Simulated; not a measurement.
## BiSbO4, a database entry at a rescaled volume

```yaml
crystal:
  lattice:
    - [0.00000, 4.88568, 0.00000]
    - [5.45994, 0.00000, 0.00000]
    - [-1.58897, 2.44284, -5.81035]
  atoms:
    - { symbol: Bi, position: [0.76250, 0.75000, 0.50000] }
    - { symbol: Bi, position: [0.23750, 0.25000, 0.50000] }
    - { symbol: Sb, position: [0.00000, 0.00000, 0.00000] }
    - { symbol: Sb, position: [0.50000, 0.50000, 0.00000] }
    - { symbol: O, position: [0.99600, 0.96600, 0.69000] }
    - { symbol: O, position: [0.18600, 0.53400, 0.31000] }
    - { symbol: O, position: [0.00400, 0.03400, 0.31000] }
    - { symbol: O, position: [0.81400, 0.46600, 0.69000] }
    - { symbol: O, position: [0.35400, 0.17800, 0.87600] }
    - { symbol: O, position: [0.73000, 0.32200, 0.12400] }
    - { symbol: O, position: [0.64600, 0.82200, 0.12400] }
    - { symbol: O, position: [0.27000, 0.67800, 0.87600] }
```

The numbers come from plane-wave PAW DFT: PBE, no spin polarisation, 420 eV, 5×5×5 Γ-centred k points, fermi-dirac occupations (width 0.1 eV). Nothing was relaxed.

Q: What does the stress say?

A: The pressure is 9.6 GPa (compression positive), so with the atoms held at these fractions the cell would first expand; the forces are large, so a full relaxation may end otherwise. The principal stresses 8.2, 10.2, 10.5 GPa differ, so its shape would change too.

Q: What do density and ELF say about some of the short contacts?

A: Sb–O at 1.98 Å: least valence density 0.81 e/Å³ and ELF 0.31 there. Bi–O at 2.14 Å: least valence density 0.66 e/Å³ and ELF 0.26 there. Both are smooth PAW fields, read partly inside the augmentation spheres.

Q: Which orbitals make up the band edges?

A: Within 0.7 eV of the edges, the states project mainly on O p (90 %) below the gap and on O p (33 %), Sb s (31 %) and Bi p (17 %) above it.

Q: Is there a gap, and of what kind?

A: The gap is 2.88 eV, indirect (the least direct gap found is 2.93 eV). A semilocal functional usually gives too small a gap.

Origin: a database entry at a rescaled volume. Caveats: no spin-orbit coupling, which can shift this gap by tenths of an eV.

Time and hardware: the run behind this (12 atoms in its input) took 3.2 min of wall time on one thread (processor not recorded). The program was a development build.
